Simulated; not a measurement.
Mg₂Si, DFT, PBE, all-electron PAW with datasets made for the crystal, scalar-relativistic, run on 1 thread of Intel(R) Xeon(R) 6975P-C (Granite Rapids) on a shared host.

The cell is COD entry 9009039, as deposited and not checked against the literature; nothing was relaxed. It differs from other determinations. The listed cell was then made from it by scaling, straining or moving an atom.

Command: `dft run input.yaml --threads 1 --pin off --max-ram 4096MiB --backend cpu --events-out ev --progress --plain --runs-dir out`

```yaml
crystal:
  lattice:
    - [-0.03195, 3.179025, 3.179025]
    - [3.179025, -0.03195, 3.179025]
    - [3.179025, 3.179025, -0.03195]
  atoms:
    - { symbol: Mg, position: [0.25, 0.25, 0.25] }
    - { symbol: Mg, position: [0.75, 0.75, 0.75] }
    - { symbol: Si, position: [0.0, 0.0, 0.0] }
kpoints:
  mp_grid: { grid: [9, 9, 9] }
scf:
  occupations: { method: fermi_dirac, width: 0.05 }
hamiltonian:
  xc: pbe
  pseudopotentials: { kind: all_electron, datasets: crystal }
output:
  forces: true
  stress: true
  eigenvalues: true
  efg: { contact_densities: true }
```

(1) How large is the problem that the program sets up?

(2) About how long does it take, and how much memory does it use?

Results:

(1) 85 irreducible k-points, 259 plane waves at Γ, 9 bands.

(2) 3 s of wall time for 7 SCF iterations, with a peak of 0.4 GiB. Times on shared machines scatter by tens of per cent.
